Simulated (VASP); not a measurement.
The system is TmN.

```xyz
2
Lattice="0.0000 2.4045 2.4045 2.4045 0.0000 2.4045 2.4045 2.4045 0.0000" Properties=species:S:1:pos:R:3 pbc="T T T"
Tm    0.0000    0.0000    0.0000
N     2.4045    2.4045    2.4045
```

| Property | Result |
| --- | --- |
| Program | VASP 6.6.1 |
| Task | single point |
| Functional | PBEsol |
| Potentials or basis | VASP PAW PBE potentials, release 64 (Tm, N) |
| Cutoff | 900 eV |
| k mesh | 8 × 8 × 8 |
| Occupations | gaussian, width 0.02 eV |
| Spin | collinear spin, ferromagnetic start |
| Starting moments | [2.0, 0.0] μB |

On this cell: pressure -5.3 GPa; largest force zero by symmetry; net moment 1.86 μB per cell; site moments Tm +1.69; N +0.11 μB; band gap on the k mesh none (metal or under the smearing width).

The same run follows on a disturbed copy (grid = ENCUT=900 k=8x8x8 ISMEAR=0 SIGMA=0.02 PREC=Accurate EDIFF=1e-08 LREAL=False ADDGRID=False LASPH=True; atoms moved at random, drawn with an rms of 0.1 Å):

```
CELL_PARAMETERS angstrom
0.00000 2.40450 2.40450
2.40450 0.00000 2.40450
2.40450 2.40450 0.00000
ATOMIC_POSITIONS crystal
Tm 0.99969 0.99532 0.02812
N 0.51174 0.47042 0.53632
```

Q: What changes?

A: The energy (extrapolated to zero smearing) moves by +3.4 meV/atom; pressure -5.2 GPa; largest force 0.202 eV/Å; net moment 1.88 μB per cell; site moments Tm +1.70; N +0.12 μB; band gap on the k mesh none (metal or under the smearing width).

Forces in eV/Å, atoms in the order of the input:
```
Tm  -0.115  0.142 -0.087
N    0.115 -0.142  0.087
```

Stress tensor (GPa, compression positive):
```
-5.19  0.04 -0.02
 0.04 -5.06  0.03
-0.02  0.03 -5.32
```

Caveats: the magnetic or orbital state may not be the lowest; the PAW data sets were made with another functional, which shifts forces and pressure a little; spin-orbit coupling is left out, which moves the levels of the heavy elements; without U or exact exchange the f levels are misplaced, which can close gaps and shift moments and volumes.

Time and hardware: of two timed runs behind this (PBEsol single point; inputs of 2 atoms), the shorter needed 3.3 min of wall time and the longer 35 min, on one MPI rank of AMD EPYC 9R45 (Zen 5). Launch command: `mpirun -np 1 vasp_std > vasp.out`. The hosts were shared, so the times are rough.
